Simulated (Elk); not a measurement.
A run of Elk 11.2.3 (patched build) is set up as follows.

File elk.in:

```
tasks
  0
  43
  33
  53

xctype
  22

rgkmax
  7.0

gmaxvr
  12.0

lmaxo
  7

nempty
  8

epspot
  1e-06

epsengy
  1e-05

maxscl
  120

stype
  3

swidth
  0.001837466

plot3d
  0 0 0
  1 0 0
  0 1 0
  0 0 1
  12 12 74

tshift
  .false.

sppath
  './'

avec
  6.28333936438 0.00000000000 0.00000000000
  0.00000000000 6.28333936438 0.00000000000
  0.00000000000 0.00000000000 39.09843351851

atoms
  2
  'Nb.in'
  3
  0.5000000000 0.5000000000 0.3624939584   0.000 0.000 0.000
  0.0000000000 0.5000000000 0.5000000000   0.000 0.000 0.000
  0.0000000000 0.0000000000 0.6375060416   0.000 0.000 0.000
  'P.in'
  3
  0.0000000000 0.0000000000 0.3624939584   0.000 0.000 0.000
  0.5000000000 0.0000000000 0.5000000000   0.000 0.000 0.000
  0.5000000000 0.5000000000 0.6375060416   0.000 0.000 0.000

ngridk
  6 6 1
```

Contents of Nb.in:

```
 'Nb'                                       : spsymb
 'niobium'                                  : spname
  -41.0000                                  : spzn
   169357.9704                              : spmass
  0.312348E-06    2.3000    48.5558    600    : rminsp, rmt, rmaxsp, nrmt
  15                                        : nstsp
   1   0   1   2.00000  T                   : nsp, lsp, ksp, occsp, spcore
   2   0   1   2.00000  T
   2   1   1   2.00000  T
   2   1   2   4.00000  T
   3   0   1   2.00000  T
   3   1   1   2.00000  T
   3   1   2   4.00000  T
   3   2   2   4.00000  T
   3   2   3   6.00000  T
   4   0   1   2.00000  F
   4   1   1   2.00000  F
   4   1   2   4.00000  F
   4   2   2   3.00000  F
   4   2   3   1.00000  F
   5   0   1   1.00000  F
   1                                        : apword
    0.1500   0  F                           : apwe0, apwdm, apwve
   0                                        : nlx
   6                                        : nlorb
   0   2                                    : lorbl, lorbord
    0.1500   0  F                           : lorbe0, lorbdm, lorbve
    0.1500   1  F
   1   2                                    : lorbl, lorbord
    0.1500   0  F                           : lorbe0, lorbdm, lorbve
    0.1500   1  F
   2   2                                    : lorbl, lorbord
    0.1500   0  F                           : lorbe0, lorbdm, lorbve
    0.1500   1  F
   0   2                                    : lorbl, lorbord
    0.1500   0  F                           : lorbe0, lorbdm, lorbve
   -2.1446   0  T
   1   2                                    : lorbl, lorbord
    0.1500   0  F                           : lorbe0, lorbdm, lorbve
   -1.2440   0  T
   2   2                                    : lorbl, lorbord
    0.1500   0  F                           : lorbe0, lorbdm, lorbve
   -0.1141   0  T
```

The input P.in:

```
 'P'                                        : spsymb
 'phosphorus'                               : spname
  -15.0000                                  : spzn
   56461.71230                              : spmass
  0.516398E-06    1.9400    39.7177    400    : rminsp, rmt, rmaxsp, nrmt
   7                                        : nstsp
   1   0   1   2.00000  T                   : nsp, lsp, ksp, occsp, spcore
   2   0   1   2.00000  T
   2   1   1   2.00000  T
   2   1   2   4.00000  T
   3   0   1   2.00000  F
   3   1   1   1.00000  F
   3   1   2   2.00000  F
   1                                        : apword
    0.1500   0  F                           : apwe0, apwdm, apwve
   0                                        : nlx
  4    : nlorb
   0   2                                    : lorbl, lorbord
    0.1500   0  F                           : lorbe0, lorbdm, lorbve
    0.1500   1  F
   1   2                                    : lorbl, lorbord
    0.1500   0  F                           : lorbe0, lorbdm, lorbve
    0.1500   1  F
   0   2                                    : lorbl, lorbord
    0.1500   0  F                           : lorbe0, lorbdm, lorbve
   -0.5151   0  T
   2   2
    0.3000   0  F
    0.3000   1  F
```

Potentials or basis: APW+lo light.

Run with:

```console
$ OMP_NUM_THREADS=8 elk
```

Predict the work function.

4.10 eV.

Predict the band gap on the k mesh.

none (metal or under the smearing width).

Predict the density of states at the Fermi level.

3.65 states/eV per cell.

Caveat: levels beside a vacuum are less certain in this program; the basis is light, so values aren't converged; some core charge leaks from the spheres.

Time and hardware: the Elk run behind this (6 atoms in its input) took 68 s of wall time on 8 threads of Arm Neoverse V2. The host was shared, so the time is rough.
